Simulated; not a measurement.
# Calculated field gradients at the nuclei for MgH8C2S2N2O4

The cell is a computed structure from the Materials Project (it need not be an observed phase).

```yaml
crystal:
  lattice:
    - [7.97918, 0.00000, 0.00000]
    - [0.00000, 9.09245, 0.00000]
    - [-3.24604, 0.00000, 6.86414]
  atoms:
    - { symbol: Mg, position: [0.00000, 0.00000, 0.00000] }
    - { symbol: Mg, position: [0.00000, 0.50000, 0.50000] }
    - { symbol: H, position: [0.75383, 0.94244, 0.15543] }
    - { symbol: H, position: [0.24617, 0.44244, 0.34457] }
    - { symbol: H, position: [0.79148, 0.53753, 0.10750] }
    - { symbol: H, position: [0.20852, 0.03753, 0.39250] }
    - { symbol: H, position: [0.24617, 0.05756, 0.84457] }
    - { symbol: H, position: [0.32523, 0.12053, 0.05488] }
    - { symbol: H, position: [0.12410, 0.19419, 0.32003] }
    - { symbol: H, position: [0.32523, 0.37947, 0.55488] }
    - { symbol: H, position: [0.12410, 0.30581, 0.82003] }
    - { symbol: H, position: [0.20852, 0.46247, 0.89250] }
    - { symbol: H, position: [0.87590, 0.69419, 0.17997] }
    - { symbol: H, position: [0.67477, 0.62053, 0.44512] }
    - { symbol: H, position: [0.79148, 0.96247, 0.60750] }
    - { symbol: H, position: [0.87590, 0.80581, 0.67997] }
    - { symbol: H, position: [0.67477, 0.87947, 0.94512] }
    - { symbol: H, position: [0.75383, 0.55756, 0.65543] }
    - { symbol: C, position: [0.26903, 0.70920, 0.14077] }
    - { symbol: C, position: [0.73097, 0.29080, 0.85923] }
    - { symbol: C, position: [0.73097, 0.20920, 0.35923] }
    - { symbol: C, position: [0.26903, 0.79080, 0.64077] }
    - { symbol: S, position: [0.39650, 0.56057, 0.18917] }
    - { symbol: S, position: [0.60350, 0.43943, 0.81083] }
    - { symbol: S, position: [0.60350, 0.06057, 0.31083] }
    - { symbol: S, position: [0.39650, 0.93943, 0.68917] }
    - { symbol: N, position: [0.17645, 0.81611, 0.10280] }
    - { symbol: N, position: [0.17645, 0.68389, 0.60281] }
    - { symbol: N, position: [0.82355, 0.18389, 0.89719] }
    - { symbol: N, position: [0.82355, 0.31611, 0.39720] }
    - { symbol: O, position: [0.79177, 0.61379, 0.56588] }
    - { symbol: O, position: [0.88476, 0.59037, 0.22040] }
    - { symbol: O, position: [0.20823, 0.11379, 0.93412] }
    - { symbol: O, position: [0.11524, 0.09037, 0.27960] }
    - { symbol: O, position: [0.88476, 0.90963, 0.72040] }
    - { symbol: O, position: [0.11524, 0.40963, 0.77960] }
    - { symbol: O, position: [0.20823, 0.38621, 0.43412] }
    - { symbol: O, position: [0.79177, 0.88621, 0.06588] }
```

Atoms are numbered from 1 in the order listed; like atoms form one site, named after its first atom.

Computed with an electronic-structure code: DFT, r2SCAN, plane waves and PAW, scalar-relativistic, 500 eV cutoff, Γ-centred 4×3×4 k-points, Fermi–Dirac smearing 0.02 eV.

C_Q = eQV_zz/h, which is 24.18 MHz for Q = 1 b and V_zz = 10²¹ V/m²; η = (V_xx − V_yy)/V_zz.

²⁵Mg: I = 5/2, Q = 199.4 mb; ²H: I = 1, Q = 2.858 mb; ³³S: I = 3/2, Q = -69.40 mb; ¹⁴N: I = 1, Q = 20.44 mb; O-17: I = 5/2, Q = -25.58 mb. Nuclear quadrupole moments: year-2017 set (Pyykkö).

(1) Which values are expected at the nuclei?

## Answers

(1) 

```csv
site,atoms (order as listed),first shell,V_zz (10²¹ V/m²),η,C_Q (MHz)
Mg,"1, 2","4 O at 2.09–2.19 Å, 2 N at 2.11 Å",1.20,0.97,5.77
H3,"3, 4, 7, 18",1 O at 1.00 Å,3.16,0.12,0.219
H5,"5, 6, 12, 15",1 O at 0.99 Å,3.42,0.15,0.237
H8,"8, 10, 14, 17",1 O at 0.99 Å,3.29,0.11,0.227
H9,"9, 11, 13, 16",1 O at 0.99 Å; also 1 O at 1.94 Å,3.38,0.15,0.234
C,"19, 20, 21, 22","1 N at 1.18 Å, 1 S at 1.64 Å, angle 179°; also 1 Mg at 3.28 Å",-3.29,0.03,–
S,"23, 24, 25, 26",1 C at 1.64 Å,21.7,0.07,-36.4
N,"27, 28, 29, 30","1 C at 1.18 Å, 1 Mg at 2.11 Å, angle 173°",-3.64,0.14,-1.80
O31,"31, 33, 37, 38","2 H at 0.99–1.00 Å, 1 Mg at 2.19 Å; also 1 H at 1.94 Å",-13.49,0.78,8.34
O32,"32, 34, 35, 36","2 H at 0.99 Å, 1 Mg at 2.09 Å",-15.24,0.68,9.43
```

At H3, H5, H8 and H9 V_zz points along its bond to O (within 2°) in each case. At C V_zz points along the shorter of its two bonds, to N (within 1°). At S V_zz points along its bond to C (within 1°).

C has no stable isotope with a ground-state quadrupole moment in the table, so no C_Q is given.

The largest force is 1.1 eV/Å, so the atoms aren't at the calculated equilibrium and relaxing them would move these values. The lattice is static: at room temperature water may turn and average the couplings of its hydrogen. Where η is near 1 the sign of V_zz means little.

Time and hardware: a run of the calculation behind this (38 atoms in its input) took 2 min of wall time on one thread of AMD EPYC 9R14 (Zen 4). The command was `dft run input.yaml --threads 1 --pin off --max-ram 2560MiB --backend cpu --events-out ev --progress --plain --runs-dir out`. The host was shared with other jobs. The program was a development build.
